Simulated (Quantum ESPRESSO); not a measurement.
# CoPdO2 in Quantum ESPRESSO: work function with PBE

Aim: the work function of CoPdO2 with PBE.

Everything below comes from runs of Quantum ESPRESSO 7.5. Logs are shortened: lines on timing, memory, paths and dates and some standing lists are left out, and cuts for length are marked.

**1. The slab as given**

The cell holds a slab with vacuum, 8 atoms: a = 2.845 Å, b = 2.845 Å, c = 24.915 Å, α = 90.00°, β = 90.00°, γ = 120.00°.

**2. Work function, PBE, collinear spin, ferromagnetic start**

File pw.in:

```
&CONTROL
  calculation = 'scf'
  prefix = 'pwscf'
  outdir = './tmp'
  pseudo_dir = './pseudo'
  tprnfor = .true.
  disk_io = 'low'
  tefield = .true.
  dipfield = .true.
/
&SYSTEM
  ibrav = 0
  celldm(1) = 8
  nat = 8
  ntyp = 3
  ecutwfc = 88
  nbnd = 64
  occupations = 'smearing'
  smearing = 'fd'
  degauss = 0.00367493
  nspin = 2
  starting_magnetization(1) = 0
  starting_magnetization(2) = 0.1176
  starting_magnetization(3) = 0
  edir = 3
  emaxpos = 0.98
  eopreg = 0.0401
  eamp = 0
/
&ELECTRONS
  conv_thr = 8d-09
  electron_maxstep = 150
  mixing_beta = 0.3
  mixing_mode = 'local-TF'
/
ATOMIC_SPECIES
O     15.9990 O_ONCV_PBE-1.2.upf
Co    58.9332 Co_ONCV_PBE-1.2.upf
Pd   106.4200 Pd_ONCV_PBE-1.2.upf
CELL_PARAMETERS alat
  0.6720336204965  -0.0000000000000   0.0000000000000
 -0.3360168102438   0.5819981875446   0.0000000000000
  0.0000000000000   0.0000000000000   5.8852586351661
ATOMIC_POSITIONS crystal
O      0.0000000000    0.0000000000    0.3010264037
Co     0.3333333333    0.6666666667    0.3401501231
O      0.6666666667    0.3333333333    0.3792738424
Pd     0.6666666667    0.3333333333    0.4597579475
O      0.6666666667    0.3333333333    0.5402420525
Co     0.0000000000    0.0000000000    0.5793657719
O      0.3333333333    0.6666666667    0.6184894912
Pd     0.3333333333    0.6666666667    0.6989735963
K_POINTS automatic
11 11 1 0 0 0
```

File pp_density.in:

```
&INPUTPP
  prefix = 'pwscf'
  outdir = './tmp'
  filplot = 'density.dat'
  plot_num = 0
/
&PLOT
  nfile = 1
  filepp(1) = 'density.dat'
  iflag = 3
  output_format = 6
  fileout = 'density.cube'
/
```

File pp_potential.in:

```
&INPUTPP
  prefix = 'pwscf'
  outdir = './tmp'
  filplot = 'potential.dat'
  plot_num = 11
/
&PLOT
  nfile = 1
  filepp(1) = 'potential.dat'
  iflag = 3
  output_format = 6
  fileout = 'potential.cube'
/
```

File pp_spin.in:

```
&INPUTPP
  prefix = 'pwscf'
  outdir = './tmp'
  filplot = 'spin.dat'
  plot_num = 6
/
&PLOT
  nfile = 1
  filepp(1) = 'spin.dat'
  iflag = 3
  output_format = 6
  fileout = 'spin.cube'
/
```

File pp_elf.in:

```
&INPUTPP
  prefix = 'pwscf'
  outdir = './tmp'
  filplot = 'elf.dat'
  plot_num = 8
/
&PLOT
  nfile = 1
  filepp(1) = 'elf.dat'
  iflag = 3
  output_format = 6
  fileout = 'elf.cube'
/
```

Potentials or basis: SG15 PBE 1.2.

The run is started by

```console
OMP_NUM_THREADS=1 mpirun -n 2 pw.x -nk 2 -in pw.in > pw.out
OMP_NUM_THREADS=1 mpirun -n 1 pp.x -in pp_density.in > pp_density.out
OMP_NUM_THREADS=1 mpirun -n 1 pp.x -in pp_potential.in > pp_potential.out
OMP_NUM_THREADS=1 mpirun -n 1 pp.x -in pp_spin.in > pp_spin.out
OMP_NUM_THREADS=1 mpirun -n 1 pp.x -in pp_elf.in > pp_elf.out
```

pw.out:

```text
This program is part of the open-source Quantum ESPRESSO suite
     for quantum simulation of materials; please cite
         "P. Giannozzi et al., J. Phys.:Condens. Matter 21 395502 (2009);
         "P. Giannozzi et al., J. Phys.:Condens. Matter 29 465901 (2017);
         "P. Giannozzi et al., J. Chem. Phys. 152 154105 (2020);
     in publications or presentations arising from this work. More details at

     Presently no symmetry can be used with electric field

     K-points division:     npool     =       2
     Subspace diagonalization in iterative solution of the eigenvalue problem:
     a serial algorithm will be used

     G-vector sticks info
     --------------------
     sticks:   dense  smooth     PW     G-vecs:    dense   smooth      PW
     Sum         703     703    211               131219   131219   22603

     Using Slab Decomposition

     bravais-lattice index     =            0
     lattice parameter (alat)  =       8.0000  a.u.
     unit-cell volume          =    1178.5504 (a.u.)^3
     number of atoms/cell      =            8
     number of atomic types    =            3
     number of electrons       =        94.00
     number of Kohn-Sham states=           64
     kinetic-energy cutoff     =      88.0000  Ry
     charge density cutoff     =     352.0000  Ry
     scf convergence threshold =      8.0E-09
     mixing beta               =       0.3000
     number of iterations used =            8  local-TF  mixing
     Exchange-correlation= PBE
                           (   1   4   3   4   0   0   0)

     celldm(1)=   8.000000  celldm(2)=   0.000000  celldm(3)=   0.000000
     celldm(4)=   0.000000  celldm(5)=   0.000000  celldm(6)=   0.000000

     crystal axes: (cart. coord. in units of alat)
               a(1) = (   0.672034  -0.000000   0.000000 )
               a(2) = (  -0.336017   0.581998   0.000000 )
               a(3) = (   0.000000   0.000000   5.885259 )

     reciprocal axes: (cart. coord. in units 2 pi/alat)
               b(1) = (  1.488021  0.859109 -0.000000 )
               b(2) = (  0.000000  1.718218 -0.000000 )
               b(3) = ( -0.000000 -0.000000  0.169916 )

     PseudoPot. # 1 for O  read from file:
     O_ONCV_PBE-1.2.upf
     Pseudo is Norm-conserving, Zval =  6.0
     Generated using ONCVPSP code by D. R. Hamann
     Using radial grid of  602 points,  4 beta functions with:
                l(1) =   0
                l(2) =   0
                l(3) =   1
                l(4) =   1

     PseudoPot. # 2 for Co read from file:
     Co_ONCV_PBE-1.2.upf
     Pseudo is Norm-conserving, Zval = 17.0
     Generated using ONCVPSP code by D. R. Hamann
     Using radial grid of  602 points,  6 beta functions with:
                l(1) =   0
                l(2) =   0
                l(3) =   1
                l(4) =   1
                l(5) =   2
                l(6) =   2

     PseudoPot. # 3 for Pd read from file:
     Pd_ONCV_PBE-1.2.upf
     Pseudo is Norm-conserving, Zval = 18.0
     Generated using ONCVPSP code by D. R. Hamann
     Using radial grid of  602 points,  6 beta functions with:
                l(1) =   0
                l(2) =   0
                l(3) =   1
                l(4) =   1
                l(5) =   2
                l(6) =   2

     atomic species   valence    mass     pseudopotential
     O                 6.00    15.99900     O ( 1.00)
     Co               17.00    58.93320     Co( 1.00)
     Pd               18.00   106.42000     Pd( 1.00)

     Starting magnetic structure
     atomic species   magnetization
     O               0.000
     Co              0.118
     Pd              0.000

     No symmetry found

   Cartesian axes

     site n.     atom                  positions (alat units)
         1        O      tau(   1) = (   0.0000000   0.0000000   1.7716182  )
         2        Co     tau(   2) = (  -0.0000000   0.3879988   2.0018714  )
         3        O      tau(   3) = (   0.3360168   0.1939994   2.2321247  )
         4        Pd     tau(   4) = (   0.3360168   0.1939994   2.7057944  )
         5        O      tau(   5) = (   0.3360168   0.1939994   3.1794642  )
         6        Co     tau(   6) = (   0.0000000   0.0000000   3.4097174  )
         7        O      tau(   7) = (  -0.0000000   0.3879988   3.6399706  )
         8        Pd     tau(   8) = (  -0.0000000   0.3879988   4.1136404  )

     number of k points=    61  Fermi-Dirac smearing, width (Ry)=  0.0037
                       cart. coord. in units 2pi/alat
        k(    1) = (   0.0000000   0.0000000   0.0000000), wk =   0.0082645
        k(    2) = (   0.0000000   0.1562017   0.0000000), wk =   0.0165289
        k(    3) = (   0.0000000   0.3124033   0.0000000), wk =   0.0165289
        k(    4) = (   0.0000000   0.4686050   0.0000000), wk =   0.0165289
        k(    5) = (   0.0000000   0.6248067   0.0000000), wk =   0.0165289
        k(    6) = (   0.0000000   0.7810084   0.0000000), wk =   0.0165289
[... 53 lines left out ...]
        k(   60) = (   0.6763731   0.0781008   0.0000000), wk =   0.0165289
        k(   61) = (   0.6763731   0.2343025   0.0000000), wk =   0.0165289

     Dense  grid:   131219 G-vectors     FFT dimensions: (  36,  36, 288)

     Generating pointlists ...
     new r_m :   0.1861 (alat units)  1.4889 (a.u.) for type    1
     new r_m :   0.1861 (alat units)  1.4889 (a.u.) for type    2
     new r_m :   0.1954 (alat units)  1.5631 (a.u.) for type    3

     Initial potential from superposition of free atoms

     starting charge      93.8318, renormalised to      94.0000

     negative rho (up, down):  9.340E-05 8.769E-05

     Adding external electric field

     Computed dipole along edir(3) :
        Dipole                0.1413 Ry au,          0.3592 Debye
        Dipole field          0.0015 Ry au,

        Potential amp.       -0.1362 Ry
        Total length         45.1941 bohr

     Adding external electric field

     Computed dipole along edir(3) :
        Dipole                0.1413 Ry au,          0.3592 Debye
        Dipole field          0.0015 Ry au,

        Potential amp.       -0.1362 Ry
        Total length         45.1941 bohr

     Starting wfcs are random

     Self-consistent Calculation

     iteration #  1     ecut=    88.00 Ry     beta= 0.30
     Davidson diagonalization with overlap
     ethr =  1.00E-02,  avg # of iterations = 12.0

     negative rho (up, down):  1.014E-04 1.022E-04

     Adding external electric field

     Computed dipole along edir(3) :
        Dipole                0.1374 Ry au,          0.3492 Debye
        Dipole field          0.0015 Ry au,
[... 758 lines left out ...]
     Computed dipole along edir(3) :
        Dipole                0.2241 Ry au,          0.5696 Debye
        Dipole field          0.0024 Ry au,

        Potential amp.       -0.2160 Ry
        Total length         45.1941 bohr

     Magnetic moment per site  (integrated on atomic sphere of radius R)
     atom   1 (R=0.186)  charge=  5.1670  magn=  0.0534
     atom   2 (R=0.186)  charge= 14.0718  magn=  0.3430
     atom   3 (R=0.186)  charge=  5.2865  magn=  0.0154
     atom   4 (R=0.195)  charge= 13.9069  magn= -0.0101
     atom   5 (R=0.186)  charge=  5.2796  magn=  0.0062
     atom   6 (R=0.186)  charge= 14.1210  magn=  0.1303
     atom   7 (R=0.186)  charge=  5.2672  magn=  0.0482
     atom   8 (R=0.195)  charge= 13.9483  magn=  0.3476

     End of self-consistent calculation

     Number of k-points >= 100: set verbosity='high' to print the bands.

     the Fermi energy is     3.8658 ev

!    total energy              =   -1176.39257412 Ry
     estimated scf accuracy    <          2.7E-09 Ry
     smearing contrib. (-TS)   =      -0.00248820 Ry
     internal energy E=F+TS    =   -1176.39008592 Ry

     The total energy is F=E-TS. E is the sum of the following terms:
     one-electron contribution =  -10363.90778952 Ry
     hartree contribution      =    5195.47932555 Ry
     xc contribution           =    -132.54297676 Ry
     ewald contribution        =    4124.58081941 Ry
     electric field correction =       0.00053541 Ry

     total magnetization       =     1.06 Bohr mag/cell
     absolute magnetization    =     1.17 Bohr mag/cell

     convergence has been achieved in  27 iterations

     Forces acting on atoms (cartesian axes, Ry/au):

     atom    1 type  1   force =     0.00000001    0.00000000    0.04475113
     atom    2 type  2   force =    -0.00000000   -0.00000000   -0.05314110
     atom    3 type  1   force =    -0.00000000    0.00000000    0.00593260
     atom    4 type  3   force =    -0.00000000    0.00000000   -0.00283177
     atom    5 type  1   force =     0.00000001   -0.00000000    0.00227724
     atom    6 type  2   force =    -0.00000000    0.00000000   -0.00016694
     atom    7 type  1   force =    -0.00000000   -0.00000000   -0.02302008
     atom    8 type  3   force =    -0.00000000    0.00000000    0.02619892

     Total force =     0.078047     Total SCF correction =     0.000492

=------------------------------------------------------------------------------=
   JOB DONE.
=------------------------------------------------------------------------------=
```

pp_density.out:

```text
This program is part of the open-source Quantum ESPRESSO suite
     for quantum simulation of materials; please cite
         "P. Giannozzi et al., J. Phys.:Condens. Matter 21 395502 (2009);
         "P. Giannozzi et al., J. Phys.:Condens. Matter 29 465901 (2017);
         "P. Giannozzi et al., J. Chem. Phys. 152 154105 (2020);
     in publications or presentations arising from this work. More details at

[... 33 lines left out ...]
     Writing data to file  density.dat
     Reading data from file  density.dat

     Writing data to be plotted to file density.cube
     Plot Type: 3D                     Output format: Gaussian cube

=------------------------------------------------------------------------------=
   JOB DONE.
=------------------------------------------------------------------------------=
```

pp_potential.out:

```text
This program is part of the open-source Quantum ESPRESSO suite
     for quantum simulation of materials; please cite
         "P. Giannozzi et al., J. Phys.:Condens. Matter 21 395502 (2009);
         "P. Giannozzi et al., J. Phys.:Condens. Matter 29 465901 (2017);
         "P. Giannozzi et al., J. Chem. Phys. 152 154105 (2020);
     in publications or presentations arising from this work. More details at

[... 42 lines left out ...]
     Writing data to file  potential.dat
     Reading data from file  potential.dat

     Writing data to be plotted to file potential.cube
     Plot Type: 3D                     Output format: Gaussian cube

=------------------------------------------------------------------------------=
   JOB DONE.
=------------------------------------------------------------------------------=
```

It took 49 min on 2 MPI ranks of Arm Neoverse V2, shared host; peak memory 2.5 GiB.

Results:

- Free energy: -16005.6364 eV
- Largest force: 1.366 eV/Å
- Band gap on the k mesh: none (metal or under the smearing width)
- Net moment: 1.06 μB per cell
- Absolute moment: 1.17 μB per cell
- Site moments: O +0.05, +0.02, +0.01; Co +0.34, +0.13; Pd -0.01, +0.35 μB
- Valence electrons inside the program's atomic spheres: O 5.17, 5.29, 5.28, 5.27; Co 14.07, 14.12; Pd 13.91, 13.95
- Dipole across the slab: 0.57 D
- Work function of the upper face: 4.55 eV
- Work function of the lower face: 7.61 eV

Forces on the atoms (eV/Å):
```
O    0.000  0.000  1.151
Co   0.000  0.000 -1.366
O    0.000  0.000  0.153
Pd   0.000  0.000 -0.073
O    0.000  0.000  0.059
Co   0.000  0.000 -0.004
O    0.000  0.000 -0.592
Pd   0.000  0.000  0.674
```

Caveat: semilocal functionals often make such compounds metallic where correlation or magnetic order opens a gap, which also shifts bond lengths. With open d or f shells a metallic result of PBE can be an artefact of self-interaction; +U or a hybrid may open a gap.
